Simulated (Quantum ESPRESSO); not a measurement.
CaGe2 under changes of volume

One of the cells (23.940 Å³/atom); the others are scaled copies at fixed shape and fractional positions:

```
CELL_PARAMETERS angstrom
1.98769 1.14759 5.24761
-1.98769 1.14759 5.24761
0.00000 -2.29518 5.24761
ATOMIC_POSITIONS crystal
Ge 0.20148 0.20148 0.20148
Ge 0.79852 0.79852 0.79852
Ca 0.00000 0.00000 0.00000
```

The cell comes from a database or a generator and needn't be the stable form of this composition.

* Program: Quantum ESPRESSO 7.5
* Functional: PBE
* Potentials or basis: SSSP 1.3 efficiency PBE
* Cutoff: 748 eV
* Density cutoff: 5987 eV
* k mesh: 8 × 8 × 8
* Occupations: fermi-dirac, width 0.05 eV
* Spin: no spin polarisation

| volume (Å³/atom) | energy over the lowest point (meV/atom) | pressure (GPa) | largest force (eV/Å) |
| --- | --- | --- | --- |
| 22.504 | ? | ? | ? |
| 22.983 | 17.03 | 3.8 | 0.303 |
| 23.461 | 7.64 | 2.5 | 0.238 |
| 23.940 | 2.10 | 1.2 | 0.175 |
| 24.419 | 0.00 | 0.2 | 0.116 |
| 24.898 | 0.90 | -0.8 | 0.057 |
| 25.377 | 4.47 | -1.6 | 0.001 |

Question: What does the run at 22.504 Å³/atom give?

Answer: Energy over the lowest point 30.71 meV/atom; pressure 5.4 GPa; largest force 0.376 eV/Å.

Worked out: A Birch-Murnaghan fit of order 3 (a polynomial in V^(-2/3)) to the other rows has its minimum at 24.51 Å³/atom with B0 = V·E''(V) = 50 GPa and B' = 5.5 at fixed shape and positions, which overstates the stiffness. It gives 30.84 meV/atom at 22.504 Å³/atom, against the run's 30.71, and -dE/dV = 5.4 GPa, against 5.4.

Energies are extrapolated to zero smearing.

Run times: 7 timed runs behind this (PBE single point; inputs of 3 atoms) took 1.9 to 2.1 min of wall time each (median 2.1 min), on 2 MPI ranks of Arm Neoverse V1. Launch command: `OMP_NUM_THREADS=1 mpirun -n 2 pw.x -nk 2 -in pw.in > pw.out`. The hosts were shared with other jobs, which can slow a run.
